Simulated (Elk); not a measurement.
# CdSe (Cadmoselite) (P6_3mc) in Elk: a series of runs

Aim: see how the results for CdSe (Cadmoselite) move with the level of theory and the settings. Levels: PBEsol, LDA, TB-mBJ. Tasks: band structure.

Everything below comes from runs of Elk 11.2.3 (patched build). Logs are shortened: lines on timing, memory, paths and dates and some standing lists are left out, and cuts for length are marked.

**The experiment to reproduce.**

From a printed reference work, data compilation, for a bulk crystal of CdSe at 2 K: band gap 1.841 eV.

The runs below are set against these values where they give the same quantity.

**1. The structure**

The structure is hexagonal, space group P6_3mc (No. 186). The conventional cell has a = 4.300 Å, b = 4.300 Å, c = 7.020 Å, α = 90.00°, β = 90.00°, γ = 120.00°. Cd (site symmetry 3m) is surrounded by 4 Se at 2.61 to 2.70 Å. Se (site symmetry 3m) is surrounded by 4 Cd at 2.61 to 2.70 Å.

**2. Band structure, PBEsol**

elk.in

```
tasks
  0
  21

xctype
  22

rgkmax
  8.0

gmaxvr
  14.0

lmaxapw
  10

lmaxo
  10

nrmtscf
  1.5

nempty
  8

epspot
  1e-06

epsengy
  1e-05

maxscl
  120

stype
  3

swidth
  0.001837466

tforce
  .true.

plot1d
  8 80
  0.0 0.0 0.0
  0.5 0.0 0.0
  0.3333333333 0.3333333333 0.0
  0.0 0.0 0.0
  0.0 0.0 0.5
  0.5 0.0 0.5
  0.3333333333 0.3333333333 0.5
  0.0 0.0 0.5

sppath
  './'

avec
  8.12582233589 0.00000000000 0.00000000000
  -4.06291116795 7.03716856957 0.00000000000
  0.00000000000 0.00000000000 13.26587739487

atoms
  2
  'Cd.in'
  2
  0.6666666667 0.3333333333 0.5000000000   0.000 0.000 0.000
  0.3333333333 0.6666666667 0.0000000000   0.000 0.000 0.000
  'Se.in'
  2
  0.6666666667 0.3333333333 0.8850000000   0.000 0.000 0.000
  0.3333333333 0.6666666667 0.3850000000   0.000 0.000 0.000

ngridk
  7 7 4
```

Cd.in

```
 'Cd'                                       : spsymb
 'cadmium'                                  : spname
  -48.0000                                  : spzn
   204912.7176                              : spmass
  0.288675E-06    2.4000    41.8471    600    : rminsp, rmt, rmaxsp, nrmt
  15                                        : nstsp
   1   0   1   2.00000  T                   : nsp, lsp, ksp, occsp, spcore
   2   0   1   2.00000  T
   2   1   1   2.00000  T
   2   1   2   4.00000  T
   3   0   1   2.00000  T
   3   1   1   2.00000  T
   3   1   2   4.00000  T
   3   2   2   4.00000  T
   3   2   3   6.00000  T
   4   0   1   2.00000  T
   4   1   1   2.00000  F
   4   1   2   4.00000  F
   4   2   2   4.00000  F
   4   2   3   6.00000  F
   5   0   1   2.00000  F
   1                                        : apword
    0.1500   0  F                           : apwe0, apwdm, apwve
   0                                        : nlx
   5                                        : nlorb
   0   2                                    : lorbl, lorbord
    0.1500   0  F                           : lorbe0, lorbdm, lorbve
    0.1500   1  F
   1   2                                    : lorbl, lorbord
    0.1500   0  F                           : lorbe0, lorbdm, lorbve
    0.1500   1  F
   2   2                                    : lorbl, lorbord
    0.1500   0  F                           : lorbe0, lorbdm, lorbve
    0.1500   1  F
   1   2                                    : lorbl, lorbord
    0.1500   0  F                           : lorbe0, lorbdm, lorbve
   -2.3934   0  T
   2   2                                    : lorbl, lorbord
    0.1500   0  F                           : lorbe0, lorbdm, lorbve
   -0.4270   0  T
```

Se.in

```
 'Se'                                       : spsymb
 'selenium'                                 : spname
  -34.0000                                  : spzn
   143935.2749                              : spmass
  0.342997E-06    2.2200    37.1314    500    : rminsp, rmt, rmaxsp, nrmt
  12                                        : nstsp
   1   0   1   2.00000  T                   : nsp, lsp, ksp, occsp, spcore
   2   0   1   2.00000  T
   2   1   1   2.00000  T
   2   1   2   4.00000  T
   3   0   1   2.00000  T
   3   1   1   2.00000  T
   3   1   2   4.00000  T
   3   2   2   4.00000  F
   3   2   3   6.00000  F
   4   0   1   2.00000  F
   4   1   1   2.00000  F
   4   1   2   2.00000  F
   1                                        : apword
    0.1500   0  F                           : apwe0, apwdm, apwve
   0                                        : nlx
   5                                        : nlorb
   0   2                                    : lorbl, lorbord
    0.1500   0  F                           : lorbe0, lorbdm, lorbve
    0.1500   1  F
   1   2                                    : lorbl, lorbord
    0.1500   0  F                           : lorbe0, lorbdm, lorbve
    0.1500   1  F
   2   2                                    : lorbl, lorbord
    0.1500   0  F                           : lorbe0, lorbdm, lorbve
    0.1500   1  F
   2   2                                    : lorbl, lorbord
    0.1500   0  F                           : lorbe0, lorbdm, lorbve
   -1.9444   0  T
   0   2                                    : lorbl, lorbord
    0.1500   0  F                           : lorbe0, lorbdm, lorbve
   -0.6402   0  T
```

Potentials or basis: APW+lo.

Launch:

```bash
OMP_NUM_THREADS=4 elk
```

INFO.OUT:

```text
┌─────────────────────────┐
│ Elk code version 11.2.3 │
└─────────────────────────┘

All units are atomic (Hartree, Bohr, etc.)

┌─────────────────────────────────────────────────┐
│ Ground-state run starting from atomic densities │
└─────────────────────────────────────────────────┘

Lattice vectors :
   8.125822336       0.000000000       0.000000000
  -4.062911168       7.037168570       0.000000000
   0.000000000       0.000000000       13.26587739

Reciprocal lattice vectors :
  0.7732368550      0.4464285064      -0.000000000
   0.000000000      0.8928570127       0.000000000
   0.000000000      -0.000000000      0.4736351106

Unit cell volume      :    758.5797691
Brillouin zone volume :   0.3269929196

Muffin-tin inner radius fraction :   0.1000000000E-01

Nuclei treated as point charges

Species : 1 (Cd)
 parameters loaded from : Cd.in
 name : cadmium
 nuclear charge    :   -48.00000000
 electronic charge :    48.00000000
 atomic mass :    204912.7176
 muffin-tin radius :    2.400000000
 number of radial points in muffin-tin :    897
 inner part over the whole radius :   0.9916547082E-02
 number on inner part of muffin-tin    :    644
 approximate nuclear radius :   0.8708852602E-04
 number of mesh points to nuclear radius :    336
 atomic positions (lattice), magnetic fields (Cartesian) :
  1 :   0.00000000  0.00000000  0.00000000    0.00000000  0.00000000  0.00000000
  2 :   0.66666667  0.33333333  0.50000000    0.00000000  0.00000000  0.00000000

Species : 2 (Se)
 parameters loaded from : Se.in
 name : selenium
 nuclear charge    :   -34.00000000
 electronic charge :    34.00000000
 atomic mass :    143935.2749
 muffin-tin radius :    2.220000000
 number of radial points in muffin-tin :    749
 inner part over the whole radius :   0.9809803453E-02
 number on inner part of muffin-tin    :    534
 approximate nuclear radius :   0.7785908700E-04
 number of mesh points to nuclear radius :    272
 atomic positions (lattice), magnetic fields (Cartesian) :
  1 :   0.00000000  0.00000000  0.38500000    0.00000000  0.00000000  0.00000000
  2 :   0.66666667  0.33333333  0.88500000    0.00000000  0.00000000  0.00000000

Total number of atoms per unit cell :    4
Total muffin-tin volume :    207.4711810
 ratio of muffin-tin to unit cell volume :   0.2734994913

Spin treatment :
 spin-unpolarised

Number of Bravais lattice symmetries :   24
Number of crystal symmetries         :   12
Crystal has no inversion symmetry
Complex Hermitian eigensolver will be used

k-point grid :      7     7     4
k-point offset :    0.000000000       0.000000000       0.000000000
k-point set is reduced with full crystal symmetry group
Total number of k-points :       32

Muffin-tin radius times maximum |G+k| :    8.000000000
 using average radius
Maximum |G+k| for APW functions       :    3.463203463
Maximum (1/2)|G+k|²                   :    5.996889114
Maximum |G| for potential and density :    14.00000000
Constant for pseudocharge density :    8
 order of it for each species :   15  15
 order of it for pair densities of each species (exact exchange by exxq0 0: 19) :   14  12
Radial integration step length :    1

G-vector grid sizes :     40    40    60
Number of G-vectors :    35147

Maximum angular momentum used for
 APW functions            :   10
 outer part of muffin-tin :   10
 inner part of muffin-tin :    2

Total nuclear charge    :   -164.0000000
Total core charge       :    96.00000000
Total valence charge    :    68.00000000
Total excess charge     :    0.000000000
Total electronic charge :    164.0000000

Effective Wigner radius, rₛ :    1.033608962

Number of empty states         :     32
Total number of valence states :     67
Total number of core states    :     96

Third-order local-orbitals added for an l without core states : T
Total number of local-orbitals :     74

Exchange-correlation functional :     22     0     0
 PBEsol, Phys. Rev. Lett. 100, 136406 (2008)
 gradient requirement :    1
 generalised gradient approximation (GGA)

Smearing type :    3
[... 16 lines left out ...]

Energies :
 Fermi                       :     0.22350745805892E-01
 sum of occupied eigenvalues :     -9549.8025740120
 electron kinetic            :      16697.241570167
 core electron kinetic       :      15911.793030940
 Coulomb                     :     -32265.314534618
 Coulomb potential           :     -25613.227379046
 nuclear-nuclear             :     -1605.5548196491
 electron-nuclear            :     -35736.540638621
 Madelung                    :     -19458.700845095
 xc potential                :     -633.81676513334
 exchange                    :     -467.25170821572
 correlation                 :     -9.6191758938050
 electron entropic           :    -0.27388541659783E-07
 total energy                :     -16044.943848587

Density of states at Fermi energy :   0.6900074950E-03
 (states/Hartree/unit cell)
[... 6 lines left out ...]
Charges :
 core                        :    96.00000000
 valence                     :    68.00000000
 interstitial                :    7.536085983
 muffin-tins (core leakage)
  species : 1 (Cd)
   atom 1                    :    46.06795469     (  0.7396416103E-03)
   atom 2                    :    46.06795469     (  0.7396416103E-03)
  species : 2 (Se)
   atom 1                    :    32.16400231     (  0.1916763017E-03)
   atom 2                    :    32.16400231     (  0.1916763017E-03)
 total in muffin-tins        :    156.4639140
 total calculated charge     :    163.9981441
 total charge                :    164.0000000
 error                       :   0.1855902076E-02

┌─────────────────┐
│ Loop number : 2 │
└─────────────────┘

Energies :
 Fermi                       :     0.23289930175299E-01
 sum of occupied eigenvalues :     -9549.7303359828
 electron kinetic            :      16696.977190620
 core electron kinetic       :      15911.589791104
 Coulomb                     :     -32265.397672520
 Coulomb potential           :     -25613.165346842
 nuclear-nuclear             :     -1605.5548196491
 electron-nuclear            :     -35736.768263393
 Madelung                    :     -19458.814999099
 xc potential                :     -633.54217976079
 exchange                    :     -467.25611725522
 correlation                 :     -9.6192859767182
 electron entropic           :    -0.29262315604978E-07
 total energy                :     -16045.295885161

Density of states at Fermi energy :   0.7417453263E-03
 (states/Hartree/unit cell)
[... 6 lines left out ...]
Charges :
 core                        :    96.00000000
 valence                     :    68.00000000
 interstitial                :    7.537287114
 muffin-tins (core leakage)
  species : 1 (Cd)
   atom 1                    :    46.07126295     (  0.7388969688E-03)
   atom 2                    :    46.07126295     (  0.7388969688E-03)
  species : 2 (Se)
   atom 1                    :    32.16009349     (  0.1917231780E-03)
   atom 2                    :    32.16009349     (  0.1917231780E-03)
 total in muffin-tins        :    156.4627129
 total calculated charge     :    163.9981455
 total charge                :    164.0000000
 error                       :   0.1854506127E-02

RMS change in Kohn-Sham potential (target) :   0.1052125646     (  0.1000000000E-05)
Absolute change in total energy (target)   :   0.3520365736     (  0.1000000000E-04)

[... 13 loops left out; their totals and residuals stand in TOTENERGY.OUT and RMSDVS.OUT ...]

┌──────────────────┐
│ Loop number : 16 │
└──────────────────┘

Energies :
 Fermi                       :     0.12272193627614
 sum of occupied eigenvalues :     -9536.7105441604
 electron kinetic            :      16700.646227108
 core electron kinetic       :      15911.769918862
 Coulomb                     :     -32267.749542353
 Coulomb potential           :     -25610.700832360
 nuclear-nuclear             :     -1605.5548196491
 electron-nuclear            :     -35743.857401430
 Madelung                    :     -19462.399126173
 xc potential                :     -626.65593890885
 exchange                    :     -467.39583487265
 correlation                 :     -9.6235809628329
 electron entropic           :    -0.17069973191504E-05
 total energy                :     -16044.122732788

Density of states at Fermi energy :   0.7080336863E-01
 (states/Hartree/unit cell)
[... 6 lines left out ...]
Charges :
 core                        :    96.00000000
 valence                     :    68.00000000
 interstitial                :    7.605552343
 muffin-tins (core leakage)
  species : 1 (Cd)
   atom 1                    :    46.21791060     (  0.7088043440E-03)
   atom 2                    :    46.21791060     (  0.7088043440E-03)
  species : 2 (Se)
   atom 1                    :    31.97931323     (  0.1903320549E-03)
   atom 2                    :    31.97931323     (  0.1903320549E-03)
 total in muffin-tins        :    156.3944477
 total calculated charge     :    163.9982083
 total charge                :    164.0000000
 error                       :   0.1791709458E-02

RMS change in Kohn-Sham potential (target) :   0.1958435480E-07 (  0.1000000000E-05)
Absolute change in total energy (target)   :   0.8339273336E-05 (  0.1000000000E-04)

Convergence targets achieved

┌──────────────────┐
│ Loop number : 17 │
└──────────────────┘

Energies :
 Fermi                       :     0.12272193160627
 sum of occupied eigenvalues :     -9536.7105451355
 electron kinetic            :      16700.646226377
 core electron kinetic       :      15911.769918695
 Coulomb                     :     -32267.749542563
 Coulomb potential           :     -25610.700832700
 nuclear-nuclear             :     -1605.5548196491
 electron-nuclear            :     -35743.857401499
 Madelung                    :     -19462.399126213
 xc potential                :     -626.65593881248
 exchange                    :     -467.39583487108
 correlation                 :     -9.6235809642420
 electron entropic           :    -0.17070029584916E-05
 total energy                :     -16044.122733728

Density of states at Fermi energy :   0.7080363961E-01
 (states/Hartree/unit cell)
[... 6 lines left out ...]
Charges :
 core                        :    96.00000000
 valence                     :    68.00000000
 interstitial                :    7.605552333
 muffin-tins (core leakage)
  species : 1 (Cd)
   atom 1                    :    46.21791061     (  0.7088043454E-03)
   atom 2                    :    46.21791061     (  0.7088043454E-03)
  species : 2 (Se)
   atom 1                    :    31.97931322     (  0.1903320531E-03)
   atom 2                    :    31.97931322     (  0.1903320531E-03)
 total in muffin-tins        :    156.3944477
 total calculated charge     :    163.9982083
 total charge                :    164.0000000
 error                       :   0.1791709457E-02

┌──────────────────────────────┐
│ Self-consistent loop stopped │
└──────────────────────────────┘

Warning : core states of species 1 leak from the muffin-tin :   0.7088043454E-03

Warning : core states of species 2 leak from the muffin-tin :   0.1903320531E-03

Wrote STATE.OUT

Warning : forces can be off the total's slope at a low rgkmax or by a GGA

Forces :
 species :    1 (Cd)
  atom :    1
   Hellmann-Feynman          :     0.00000000    0.00000000   -0.04213192
   IBS                       :    -0.00000000   -0.00000000    0.04743506
   total force               :    -0.00000000   -0.00000000    0.00530314
   total magnitude           :     0.00530314
  atom :    2
   Hellmann-Feynman          :     0.00000000   -0.00000000   -0.04213192
   IBS                       :     0.00000000    0.00000000    0.04743506
   total force               :     0.00000000    0.00000000    0.00530314
   total magnitude           :     0.00530314
 species :    2 (Se)
  atom :    1
   Hellmann-Feynman          :    -0.00000000   -0.00000000   -0.07063336
   IBS                       :     0.00000000    0.00000000    0.06533022
   total force               :     0.00000000    0.00000000   -0.00530314
   total magnitude           :     0.00530314
  atom :    2
   Hellmann-Feynman          :     0.00000000    0.00000000   -0.07063336
   IBS                       :    -0.00000000   -0.00000000    0.06533022
   total force               :    -0.00000000   -0.00000000   -0.00530314
   total magnitude           :     0.00530314
```

Wall time 87 s (4 threads of Arm Neoverse V2, shared host); peak memory 0.48 GiB.

What came out:

```yaml
Free_energy: -436582.8207 eV
Largest_force: 0.273 eV/Å
Band_gap_on_the_k_mesh: 0.57 eV, direct
Band_gap_along_the_path: 0.57 eV, direct
```

Forces on the atoms (eV/Å):
```
Cd   0.000  0.000  0.273
Cd   0.000  0.000  0.273
Se   0.000  0.000 -0.273
Se   0.000  0.000 -0.273
```

Levels at the corners of the path, in eV from the valence-band top:
```tsv
point	band 32	band 33	band 34	band 35	band 36	band 37
Γ	-0.01	0.00	0.00	0.57	2.01	5.81
M	-1.88	-1.26	-0.84	3.14	3.21	4.71
K	-1.81	-1.81	-1.81	4.27	4.74	4.74
Γ	-0.01	0.00	0.00	0.57	2.01	5.81
A	-0.38	-0.38	-0.38	2.24	2.24	5.72
L	-1.40	-1.31	-1.31	2.88	2.88	4.70
H	-2.52	-1.07	-1.07	3.70	3.70	5.80
A	-0.38	-0.38	-0.38	2.24	2.24	5.72
```

Caveat: forces at this basis size can be off by some per cent; some core charge leaks from the spheres.

(Continued in part 2 of 2.)
